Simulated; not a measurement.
## Relaxing bismuth (A7 rhombohedral)

All numbers below come from DFT, PBEsol, plane waves (420 eV) with PAW, scalar-relativistic. The PAW files were generated under PBE, with cores re-solved for the functional.

k-point mesh 9×9×9, Fermi-Dirac smearing 0.1 eV, no spin polarisation. Cell and atoms relax.

Starting structure:

```
CELL_PARAMETERS angstrom
2.27317 1.31241 3.95397
-2.27317 1.31241 3.95397
0.00000 -2.62483 3.95397
ATOMIC_POSITIONS crystal
Bi 0.23700 0.23700 0.23700
Bi 0.76300 0.76300 0.76300
```

Q: What cell does the relaxation end in?

A: R-3m with a = 4.525 Å, c = 11.651 Å (c/a = 2.575); 34.43 Å³ per atom against 35.39 at the start (-2.7 %).

Q: How much energy does the relaxation gain?

A: 4.7 meV per atom.

Path of the relaxation (the plane waves are chosen anew near the end, which can shift the energy a little):

```json
{"step": "0", "E − E(final) (meV/atom)": "4.72", "V (Å³/atom)": "35.388", "P (GPa)": "-1.33", "max force (eV/Å)": "0.152"}
{"step": "1", "E − E(final) (meV/atom)": "2.44", "V (Å³/atom)": "34.030", "P (GPa)": "0.96", "max force (eV/Å)": "0.176"}
{"step": "2", "E − E(final) (meV/atom)": "-0.01", "V (Å³/atom)": "34.569", "P (GPa)": "-0.09", "max force (eV/Å)": "0.015"}
{"step": "3", "E − E(final) (meV/atom)": "-0.08", "V (Å³/atom)": "34.518", "P (GPa)": "-0.04", "max force (eV/Å)": "0.014"}
{"step": "4", "E − E(final) (meV/atom)": "-0.16", "V (Å³/atom)": "34.426", "P (GPa)": "0.00", "max force (eV/Å)": "0.001"}
{"step": "5", "E − E(final) (meV/atom)": "0.00", "V (Å³/atom)": "34.426", "P (GPa)": "0.00", "max force (eV/Å)": "0.001"}
```

Timing: a run of the PBEsol relaxation behind this (2 atoms in its input) took 5.2 s on 4 threads (processor not recorded). The program was a development build.
